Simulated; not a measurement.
CaSi: do energies and stresses tell the same story?

These are results of DFT PBEsol, scalar-relativistic, plane waves, PAW, not measurements.

Plane waves to 420 eV, a k mesh through Γ of 10×10×12 on the computed 4-atom cell and Gaussian smearing (0.10 eV); no spin polarisation.

Relaxed cell: Cmcm, a = 4.473 Å, b = 10.660 Å, c = 3.862 Å, α = 90.00°, β = 90.00°, γ = 90.00°, 4 atoms in the primitive cell. Whether it is the stable form of this composition wasn't checked.

Energies at zero smearing and pressures from the stress tensor, at volumes with shape and atoms relaxed:
| V (Å³/atom) | E − E(first) (meV/atom) | P (GPa) |
| --- | --- | --- |
| 21.637 | 0.00 | 3.97 |
| 22.327 | -12.35 | 1.83 |
| 23.018 | -16.15 | -0.01 |
| 23.708 | -12.66 | -1.57 |
| 24.399 | -2.96 | -2.90 |

Problem. Check P = −dE/dV between neighbouring volumes, and get the bulk modulus from the pressures alone.

Solution. With 1 eV/Å³ = 160.2 GPa:
```tsv
middle V (Å³/atom)	−ΔE/ΔV (GPa)	mean P (GPa)
21.982	2.865	2.898
22.673	0.883	0.911
23.363	-0.810	-0.788
24.054	-2.251	-2.235
```

The two differ by 0.03 GPa at most. The mean of two end pressures misses the average over a step by about ΔV² P″/12, up to 0.03 GPa here; with that taken off 0.01 GPa remains. Around V = 23.018 Å³/atom, the two neighbours give B = −V ΔP/ΔV = 23.018 × 3.40 / 1.381 = 56.6 GPa, against B0 = 56.3 GPa from the Birch–Murnaghan fit of the energies.

Wall times with 4 atoms in the input, where recorded: PBEsol fixed-volume relaxation (4 runs), 81 to 88 s each on one thread of Arm Neoverse V1; PBEsol cell relaxation, 96 s on one thread of Arm Neoverse V2; PBEsol single point, 1.8 min on one thread of Arm Neoverse V1. Each time covers all that its run computed. The hosts were shared, and the program was a development build.
